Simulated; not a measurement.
# CaGaSi: strain energy, fitted

CaGaSi, P-6m2, a = 4.149 Å, c = 4.365 Å. The structure is a Materials Project entry; whether it is the stable form wasn't checked. The program: PBE, PAW, 420 eV, Γ-centred 12×12×10 mesh on 3 atoms, Gaussian smearing 0.10 eV; no spin polarisation. Series: strain along c alone, the other axes held, atoms fixed by symmetry; x is the strain in per cent. y is the free energy over the unstrained cell, V0 = 21.693 Å³/atom.

| x (%) | y (meV/atom) |
| --- | --- |
| -4.5 | 12.04 |
| -3.0 | 5.26 |
| -1.5 | 1.31 |
| 0.0 | 0.00 |
| 1.5 | 1.14 |
| 3.0 | 4.45 |
| 4.5 | ? |

Question: Fit y = c2 x² + c3 x³ to the other rows, turn c2 into a modulus, and predict the missing energy.

Answer: Least squares on the rows shown. y = 0.5362 x² − 0.01330 x³. In eV per unit strain² c2 is 5.362; this is C33 with relaxed ions (E = ½ C33 V0 ε²): 2 × 5.362 × 160.2 / (21.693) = 79 GPa. The unstrained cell keeps some stress along the strain, worth a slope of -0.03 meV/atom per %, which the form leaves out. At x = 4.5 the fit asked for gives 9.65 meV/atom. The run gave 9.68 meV/atom, so the fit is 0.03 meV/atom too low, within the rms miss on the fitted rows (0.05 meV/atom).

Timing: 7 of the runs behind this (PBE single point; inputs of 3 atoms) took 9.4 to 21 s of wall time each (median 20 s), on one thread (processor not recorded). The program was a development build.
